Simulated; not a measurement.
**CrTe (P6_3/mmc): exact exchange against the cheap answer (a further series)**

The task here is to estimate one member of a computed series from the others.

Computed with an electronic-structure code (DFT at several levels, plane waves, PAW, unless a step's input says otherwise).

1 further run of the same task is left out (set aside as unsound or not needed). Runs told in other sessions of the task aren't counted.

## The starting structure

It takes space group P6_3/mmc (No. 194, hexagonal). The conventional cell has a = 4.045 Å, b = 4.045 Å, c = 6.016 Å, α = 90.00°, β = 90.00°, γ = 120.00°. Cr (site symmetry -3m) has 6 Te at 2.78 Å and 2 Cr at 3.01 Å in its first shell of neighbours. Te (site symmetry -6m2) has 6 Cr at 2.78 Å in its first shell of neighbours.

As a file:

```
CELL_PARAMETERS angstrom
4.04502 0.00000 0.00000
-2.02251 3.50309 0.00000
0.00000 0.00000 6.01597
ATOMIC_POSITIONS crystal
Cr 0.00000 0.00000 0.00000
Cr 0.00000 0.00000 0.50000
Te 0.33333 0.66667 0.25000
Te 0.66667 0.33333 0.75000
```

At PBE, an earlier run found 3.61 GPa for this cell of 21.312 Å³/atom (8×8×4 mesh), a metal on this mesh, spin moments in the atoms' spheres Cr 3.31; Te -0.08 μB. The cell is compressed at this level.

All runs below keep this geometry.

Levels to run, all on a 6×6×4 mesh: HISS; HSE06 form (fraction 0.35, screening 0.5 Å⁻¹); revPBE0. Hardware: 4 threads of Arm Neoverse V2, shared host.

An earlier series ran PBE on this mesh: volume 21.312 Å³/atom, pressure 4.56 GPa, metallic, spin moments in the atoms' spheres Cr 3.38; Te -0.08 μB.

Set-up of the first run:

The input, input.yaml:

```yaml
crystal:
  lattice:
    - [4.045015861, 0.0, 0.0]
    - [-2.0225079305, 3.5030864944, 0.0]
    - [0.0, 0.0, 6.0159673085]
  atoms:
    - { symbol: Cr, position: [0.0, 0.0, 0.0], spin: 4.0 }
    - { symbol: Cr, position: [0.0, 0.0, 0.5], spin: 4.0 }
    - { symbol: Te, position: [0.3333333333, 0.6666666667, 0.25] }
    - { symbol: Te, position: [0.6666666667, 0.3333333333, 0.75] }
basis:
  ecutwfc: 420
  ecutrho_ratio: 4
kpoints:
  mp_grid: { grid: [6, 6, 4] }
hamiltonian:
  xc: hiss
scf:
  occupations: { method: gaussian, width: 0.05 }
  n_extra_bands: 18
  exx: { singularity: none }
output:
  forces: true
  stress: true
  eigenvalues: true
  populations: true
  dos: { projected: true, de: 0.02 }
magnetization:
  spin_polarized: true
```

Launch:

```
dft run input.yaml --threads 4 --pin off --max-ram 8192MiB --backend cpu --events-out ev --progress --plain --runs-dir out
```

Steps of the session up to this table: HISS; HSE06 form (fraction 0.35, screening 0.5 Å⁻¹); revPBE0.

One of the session's tables, all rows but one given; the rest of the session is left out.

It belongs to the step «The sweep». 

| level | pressure (GPa) | largest spin moment (μB) |
| --- | --- | --- |
| PBE (earlier series) | 4.6 | 3.38 |
| HISS | 9.5 | 3.90 |
| HSE06 form (fraction 0.35, screening 0.5 Å⁻¹) | 9.3 | 3.86 |
| revPBE0 | ? | ? |

**Question.** Estimate the row for revPBE0.

As computed: pressure (GPa): 10.1; largest spin moment (μB): 3.84. In the column «pressure (GPa)» it is the highest.

Limits of these values: «metal» means no gap on the mesh; bands that overlap can still move apart without opening one. Gaps are over this coarse mesh alone, and total energies of different levels can't be compared. The program warned that the SCF threshold is loose for the stress of this hybrid run. For a metal under a hybrid functional this mesh is coarse. Warnings in the runs' records: stress exchange threshold loose, filled band counts differ across k points, stress scf threshold loose, stability check not made.

Timing: 5 timed runs behind this (inputs of 4 atoms) needed 2.8 s to 1.8 min of wall time each (median 84 s), on 4 threads of Arm Neoverse V2. Of these: PBE single point, 2.8 s; PBE fixed-volume relaxation, 8.4 s; revPBE0 single point, 1.8 min; HISS single point, 1.8 min. This isn't a like-for-like benchmark. The machines were shared, so the times are rough. The program was a development build.
